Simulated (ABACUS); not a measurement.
The system is TaO2.

```
Ta O
1.0
     5.00715    0.00000    0.00000
     0.00000    5.00715    0.00000
     0.00000    0.00000    2.87610
Ta O
2 4
Direct
  0.50000 0.50000 0.00000
  0.00000 0.00000 0.50000
  0.78528 0.78528 0.00000
  0.21472 0.21472 0.00000
  0.28528 0.71472 0.50000
  0.71472 0.28528 0.50000
```

The cell comes from a database or a generator and needn't be the stable form of this composition.

- Program: ABACUS 3.10.1
- Task: single point
- Functional: PBE
- Potentials or basis: PseudoDojo NC SR 0.4.1 PBE standard
- Cutoff: 1143 eV
- Density cutoff: 4572 eV
- Basis: plane waves
- k mesh: 6 × 6 × 9
- Occupations: fermi-dirac, width 0.05 eV
- Spin: no spin polarisation

On this cell: pressure -2.4 GPa; largest force 0.248 eV/Å; band gap on the k mesh none (metal or under the smearing width).

The same run follows on a disturbed copy (atoms moved at random, drawn with an rms of 0.05 Å):

```xyz
6
Lattice="5.0071 0.0000 0.0000 0.0000 5.0071 0.0000 0.0000 0.0000 2.8761" Properties=species:S:1:pos:R:3 pbc="T T T"
Ta    2.4593    2.5022   -0.0015
Ta    0.0376    0.0250    1.4461
O     3.9335    3.9021   -0.0195
O     1.1010    1.1115   -0.0408
O     1.4004    3.6048    1.4604
O     3.5663    1.3993    1.4027
```

Question: What changes?

Answer: The energy (extrapolated to zero smearing) moves by +24.9 meV/atom; pressure -2.0 GPa; largest force 1.745 eV/Å; band gap on the k mesh none (metal or under the smearing width).

Forces on the atoms (eV/Å):
```
Ta   1.649  0.502  0.087
Ta  -1.625 -0.590 -0.236
O    0.457  0.619  0.020
O   -0.679 -0.598  0.247
O    0.527 -0.418 -0.321
O   -0.329  0.484  0.203
```

Stress tensor (GPa, compression positive):
```
-1.74  0.54  1.32
 0.54 -1.70 -0.28
 1.32 -0.28 -2.54
```

Caveats: there are fewer bands than atomic start orbitals, so a level may be missed at k points of high symmetry.

Of two timed runs behind this (PBE single point; inputs of 6 atoms), the shorter took 56 s of wall time and the longer 3.4 min, on 4 MPI ranks of Intel Xeon Platinum 8488C (Sapphire Rapids). Launch command: `OMP_NUM_THREADS=1 mpirun -np 4 abacus > log`. The hosts were shared with other jobs, which can slow a run.
